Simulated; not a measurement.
input.yaml for YSe

```yaml
crystal:
  lattice:
    - [0.0, 2.875, 2.875]
    - [2.875, 0.0, 2.875]
    - [2.875, 2.875, 0.0]
  atoms:
    - { symbol: "Y", position: [0.0, 0.0, 0.0] }
    - { symbol: Se, position: [0.5, 0.5, 0.5] }
basis:
  ecutwfc: 420
kpoints:
  mp_grid: { grid: [4, 4, 4] }
  band_path: { path: [VBM, CBM], npoints: 5 }
hamiltonian:
  xc: lda
scf:
  occupations: { method: gaussian, width: 0.1 }
  mixing: { beta: 0.033, preconditioner: kerker_dos }
  initial_density: { chi_scale: 0, normalization: atom }
  max_iter: 95
output:
  forces: true
  stress: true
  eigenvalues: true
```

Command:

```bash
dft run input.yaml --threads 1 --pin off --max-ram 1331MiB --backend cpu --events-out ev --progress --plain --runs-dir out
```

Output, shortened (HF is the Harris–Foulkes energy, dr2 the density residual in eV):

```text
Pseudopotential: Y, paw, valence charge 11, recommended cutoff 420 eV (normal)
Pseudopotential: Se, paw, valence charge 16, recommended cutoff 420 eV (normal)
Crystal: 2 atoms, lattice volume = 47.527 Å³
Basis set: ecut = 420 eV, 941 PW (Γ)
Bands: 18, of which v1, the nominal top of the filled ones, is band 14 counted from 1 (13 counted from 0)
Symmetry: 48 space group operations
Space group: Fm-3m (ITA 225), of the structure as read, at distance tolerance 3.6e-5 Å
k-points: 8 of 64
PAW frozen core: Y, regenerated for the run's functional, and the local potential with it (the file was generated under x = pbe(κ = 0.804, μ = 0.2195), c = pbe(β = 0.0667))
PAW frozen core: Se, regenerated for the run's functional, and the local potential with it (the file was generated under x = pbe(κ = 0.804, μ = 0.2195), c = pbe(β = 0.0667))
Initial density: superposition of atomic densities
SCF iter   1: HF=-9132.767044 eV  Δρ=2.30e-2  dr2=4.45e-1
SCF iter   2: HF=-9132.755935 eV  Δρ=2.22e-2  dr2=4.11e-1
SCF iter   3: HF=-9132.625544 eV  Δρ=4.61e-3  dr2=1.33e-2
SCF iter   4: HF=-9132.623105 eV  Δρ=2.54e-3  dr2=1.48e-3
SCF iter   5: HF=-9132.623172 eV  Δρ=2.90e-4  dr2=4.73e-5
SCF iter   6: HF=-9132.623178 eV  Δρ=1.03e-4  dr2=8.81e-6
SCF iter   7: HF=-9132.623176 eV  Δρ=2.85e-5  dr2=5.43e-7
SCF iter   8: F=-9132.623176 eV  HF=-9132.623176 eV  Δρ=9.81e-6  dr2=4.40e-8
SCF 1 converged in 8 iterations: F = -9132.623176 eV  dr2 = 4.40e-8
WARN: the band path's VBM lies 3.842 eV over its CBM: any gap on the run's own k-points comes from their sampling
SCF converged after 8 iterations
Free energy (F): -9132.623176 eV
E sigma→0 (E₀):  -9132.618973 eV
Entropy (-TS):   -0.008407 eV (-4.203 meV/atom)
Fermi energy:    12.116115 eV
--- Forces (eV/Å), atoms counted from 1 ---
  atom   1  Y     -0.00000000     0.00000000    -0.00000000
  atom   2  Se    -0.00000000    -0.00000000     0.00000000
--- Stress (GPa, compression-positive) ---
       -4.641031      -0.000000       0.000000
       -0.000000      -4.641031       0.000000
        0.000000       0.000000      -4.641031
  P = ⅓ Tr σ = -4.6410 GPa (-46.410 kbar)
```

The inputs are trials, many of them unsound on purpose. Their numbers show the effect of the settings and aren't properties of the material.

Wall-clock times with 2 atoms in the input: PBE single point, 1.6 s; LDA single point, 5.2 s. They ran on one thread (processor not recorded). This isn't a like-for-like benchmark. The program was a development build.
